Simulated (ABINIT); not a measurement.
Wanted: the native input for an ABINIT 10.8.3 (patched build) run.

```
Task                : band structure
Functional          : PBE
Potentials or basis : PseudoDojo NC SR PBE v0.5 standard
Cutoff              : 1143 eV
k mesh              : 8 × 8 × 8
Occupations         : fermi-dirac, width 0.05 eV
Spin                : no spin polarisation
```

Crystal: BaF2 (Frankdicksonite).

```
Ba F
1.0
     0.00000    3.10005    3.10005
     3.10005    0.00000    3.10005
     3.10005    3.10005    0.00000
Ba F
1 2
Direct
  0.00000 0.00000 0.00000
  0.75000 0.75000 0.75000
  0.25000 0.25000 0.25000
```

These files were run (other wordings do the same):

run.abi

```
ndtset 2

pp_dirpath "./"
pseudos "Ba.upf, F.upf"

acell 3*1.0
rprim
     0.0000000000     5.8582454726     5.8582454726
     5.8582454726     0.0000000000     5.8582454726
     5.8582454726     5.8582454726     0.0000000000
ntypat 2
znucl 56 9
natom 3
typat 1 2 2
xred
     0.0000000000     0.0000000000     0.0000000000
     0.7500000000     0.7500000000     0.7500000000
     0.2500000000     0.2500000000     0.2500000000

ecut 42.0

ixc 11

occopt 3
tsmear 0.05 eV

nstep 100

iomode 3
prtwf 0
prteig 0
prtebands 0
prtden1 1
prtvha1 1
prtvclmb1 1
prtpot1 1
prtelf1 1

kptopt1 1
ngkpt1 8 8 8
nshiftk1 1
shiftk1 0.0 0.0 0.0
nband1 16
tolvrs1 1.0e-10

iscf2 -2
getden2 1
nband2 22
nbdbuf2 4
tolwfr2 1.0e-11
kptopt2 -9
ndivsm2 5
prteig2 1
kptbounds2
     0.0000000000     0.0000000000     0.0000000000
     0.5000000000     0.0000000000     0.5000000000
     0.5000000000     0.2500000000     0.7500000000
     0.3750000000     0.3750000000     0.7500000000
     0.0000000000     0.0000000000     0.0000000000
     0.5000000000     0.5000000000     0.5000000000
     0.6250000000     0.2500000000     0.6250000000
     0.5000000000     0.2500000000     0.7500000000
     0.5000000000     0.5000000000     0.5000000000
     0.3750000000     0.3750000000     0.7500000000
```

Potentials or basis: PseudoDojo NC SR PBE v0.5 standard.

Command:

```sh
$ abinit run.abi > log 2>&1
```

It gave:

```
Pressure                                              : 1.1 GPa
Band gap on the k mesh                                : 6.85 eV, indirect (least direct gap 6.94 eV)
Band gap along the path                               : 6.85 eV, indirect (least direct gap 6.94 eV)
Valence electrons inside the program's atomic spheres : Ba 5.27; F 7.03
```

Caveat: spin-orbit coupling is left out, which moves the levels of the heavy elements.

Wall time 13 min on 1 thread of Arm Neoverse V2, on a shared host, peak memory 0.23 GiB.
